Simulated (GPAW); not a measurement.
Runs of GPAW 26.7.0 on SrO. The structure is cubic, space group Fm-3m (No. 225). The conventional cell has a = 5.133 Å, b = 5.133 Å, c = 5.133 Å, α = 90.00°, β = 90.00°, γ = 90.00°. Around Sr (site symmetry m-3m) lie 6 O at 2.57 Å. O (site symmetry m-3m) is surrounded by 6 Sr at 2.57 Å. 

| task | level | potentials or basis | spin | cell | k mesh | cutoff (eV) | maxiter | optimizer | fmax | max steps | convergence | other keys | gap on the mesh (eV) | pressure (GPa) | V0 of scaled cells (Å³/atom) | relaxed volume (Å³/atom) | B0 (GPa) |
| --- | --- | --- | --- | --- | --- | --- | --- | --- | --- | --- | --- | --- | --- | --- | --- | --- | --- |
| relaxation of cell and atoms | PBEsol+D3(BJ) | PAW data sets generated in the run's folder for this functional, pw | off | relaxed | 9 × 9 × 9 | 800 | 150 | BFGS | 0.02 eV/Å | 60 | density=1e-05 forces=0.0001 | - | 3.29 | 0.1 | - | (b) | - |
| relaxation of cell and atoms | PBEsol | PAW data sets generated in the run's folder for this functional, pw | off | relaxed | 9 × 9 × 9 | 800 | 150 | BFGS | 0.02 eV/Å | 60 | density=1e-05 forces=0.0001 | - | 3.31 | 0.0 | - | - | - |
| equation of state | PBE+D3(BJ) | GPAW PAW data sets (gpaw-data 1.2.1), pw | off | as given | 7 × 7 × 7 | 800 | 150 | - | - | - | - | - | - | - | 17.17 | - | 89 |
| equation of state | PBEsol+D4 | PAW data sets generated in the run's folder for this functional, pw | off | as given | 7 × 7 × 7 | 800 | 150 | - | - | - | - | - | - | - | 16.74 | - | 96 |
| band structure | vdW-DF | GPAW PAW data sets (gpaw-data 1.2.1), pw | SOC, no magnetisation | as given | 7 × 7 × 7 | 800 | 150 | - | - | - | - | - | 3.63 | - | - | - | - |
| relaxation of cell and atoms | PBEsol+D3(BJ)+ATM | PAW data sets generated in the run's folder for this functional, pw | off | relaxed | 9 × 9 × 9 | 800 | 150 | BFGS | 0.02 eV/Å | 60 | density=1e-05 forces=0.0001 | - | 3.29 | 0.1 | - | 16.49 | - |
| relaxation of cell and atoms | PBEsol+D4 | PAW data sets generated in the run's folder for this functional, pw | off | relaxed | 9 × 9 × 9 | 800 | 150 | BFGS | 0.02 eV/Å | 60 | density=1e-05 forces=0.0001 | - | 3.30 | 0.0 | - | (a) | - |
| band structure | LDA | the program's PAW data sets (release 1.2.1) made for this functional, pw | SOC, no magnetisation | as given | 7 × 7 × 7 | 800 | 150 | - | - | - | - | - | 3.27 | -3.2 | - | - | - |
| single point | PBE | GPAW PAW data sets (gpaw-data 1.2.1), pw | off | as given | 7 × 7 × 7 | 900 | 100 | - | - | - | - | several, not listed | 3.45 | 3.9 | - | - | - |
| equation of state | WC | PAW data sets generated in the run's folder for this functional, pw | off | as given | 7 × 7 × 7 | 800 | 150 | - | - | - | - | - | - | - | 16.91 | - | 94 |
| relaxation of cell and atoms | PBEsol+D3 | PAW data sets generated in the run's folder for this functional, pw | off | relaxed | 9 × 9 × 9 | 800 | 150 | BFGS | 0.02 eV/Å | 60 | density=1e-05 forces=0.0001 | - | 3.30 | 0.0 | - | 16.59 | - |

Alike in all rows: smearing fermi-dirac 0.05 eV.

**Question.** Fill in the values left out.

**Answer.** (a) 16.72; (b) 16.44.

Caveats: an odd mesh through Γ misses points on the zone boundary, where band edges often lie (some runs); the real-space grid changes only in steps as the cell moves (some runs); spin-orbit coupling was added after a scalar SCF, so levels and gaps hold it while energy, forces, pressure and moments don't (some runs); this program's spin-orbit splittings come out too wide for heavy elements (some runs); the mesh misses the band edges, which the band path finds closer together (some runs); the relaxation stopped at its first step, so nothing moved (some runs); the PAW data sets were made with another functional, which shifts forces and pressure a little (some runs).

A k mesh can miss the band edges, and rows without SOC leave out spin-orbit coupling on Sr.

Cost: 11 timed runs behind this (inputs of 2 atoms) needed 17 to 93 s of wall time each (median 44 s), on one thread of Arm Neoverse V1 or Arm Neoverse V2. Among them: PBEsol cell relaxation, 17 s; LDA band structure, 38 s; PBEsol+D3 cell relaxation, 41 s; PBEsol+D3(BJ) cell relaxation, 45 s; PBE+D3(BJ) equation of state, 86 s; PBEsol+D4 equation of state, 93 s. The times give a sense of scale, and aren't a controlled comparison. The hosts were shared with other jobs, which can slow a run.
